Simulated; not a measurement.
Here is a calculation.

File input.yaml:

```yaml
crystal:
  lattice:
    - [-2.0025, 2.0025, 4.915]
    - [2.0025, -2.0025, 4.915]
    - [2.0025, 2.0025, -4.915]
  atoms:
    - { symbol: Lu, position: [-0.007291, -0.013607, -0.010341] }
    - { symbol: Rh, position: [0.241837, 0.746661, 0.485325] }
    - { symbol: Rh, position: [0.747525, 0.256787, 0.496397] }
    - { symbol: Si, position: [0.644724, 0.646488, 0.012135] }
    - { symbol: Si, position: [0.366881, 0.363678, 0.004044] }
hamiltonian:
  xc: pbesol
  pseudopotentials: { kind: paw }
kpoints:
  mp_grid: { grid: [9, 9, 9] }
scf:
  occupations: { method: fermi_dirac, width: 0.05 }
output:
  forces: true
  stress: true
  eigenvalues: true
```

Potentials or basis: built-in PAW.

Command:

```bash
$ dft run input.yaml --threads 2 --pin off --max-ram 5632MiB --backend cpu --events-out ev --progress --plain --runs-dir out
```

Q: Predict the band gap on the k mesh.

A: None (metal or under the smearing width).

Q: What does it give for the pressure?

A: 6.8 GPa.

Q: Estimate the largest force.

A: 3.346 eV/Å.

Stress tensor (GPa, compression positive):
```
 7.13 -0.04 -0.18
-0.04  8.68  0.48
-0.18  0.48  4.61
```

Caveat: the PAW data sets come from PBE, with cores solved anew for the run's functional, which leaves a small shift of forces and pressure. The run has no spin-orbit coupling, so splittings on Lu are missing.

Run time: the PBEsol single point behind this (5 atoms in its input) took 1.9 min of wall time on 2 threads of AMD EPYC 7R43 (Zen 3), with a peak memory of 1.1 GiB. The host was shared, and the program was a development build.
